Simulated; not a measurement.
CsCaF3:

```
Cs Ca F
1.0
     4.52053    0.00000    0.00000
     0.00000    4.52053    0.00000
     0.00000    0.00000    4.52053
Cs Ca F
1 1 3
Direct
  0.00000 0.00000 0.00000
  0.50000 0.50000 0.50000
  0.50000 0.50000 0.00000
  0.50000 0.00000 0.50000
  0.00000 0.50000 0.50000
```

The cell comes from a database or a generator and needn't be the stable form of this composition.

* Program: an electronic-structure code
* Task: relaxation of cell and atoms
* Functional: PBE
* Potentials or basis: built-in PAW
* Cutoff: 420 eV (not typed: the program's choice for these potentials)
* k mesh: 6 × 6 × 6
* Occupations: fermi-dirac, width 0.05 eV
* Spin: no spin polarisation

At the start: volume 18.48 Å³/atom.

**Question.** How do energy, volume and symmetry change on relaxing?

**Answer.** It ends after 5 steps and the volume is 19.20 Å³/atom (+3.9 %); space group Pm-3m (No. 221, to 0.05 Å).

The path:
```
step  energy change (eV)  largest force (eV/Å)  volume (Å³)
   1              0.0000                0.0000        92.38
   2             -0.0129                0.0000        95.59
   3             -0.0220                0.0000        95.59
   4             -0.0214                0.0000        96.01
   5             -0.0224                0.0000        96.01
```

Final structure:
```
Cs Ca F
1.0
     4.57903    0.00000    0.00000
     0.00000    4.57903    0.00000
     0.00000    0.00000    4.57903
Cs Ca F
1 1 3
Direct
  0.00000 0.00000 0.00000
  0.50000 0.50000 0.50000
  0.50000 0.50000 0.00000
  0.50000 0.00000 0.50000
  0.00000 0.50000 0.50000
```

Caveat: the plane-wave basis is chosen anew once the cell has moved, so the energies of steps on either side of that aren't comparable; the pressure holds a Pulay correction of +0.4 GPa for the finite cutoff.

Run time: the PBE cell relaxation behind this (5 atoms in its input) took 2.5 s (wall time) on 2 threads of AMD EPYC 9R45 (Zen 5), with a peak memory of 0.46 GiB. Command: `dft run input.yaml --threads 2 --pin off --max-ram 5632MiB --backend cpu --events-out ev --progress --plain --runs-dir out`. The host was shared with other jobs. The program was a development build.
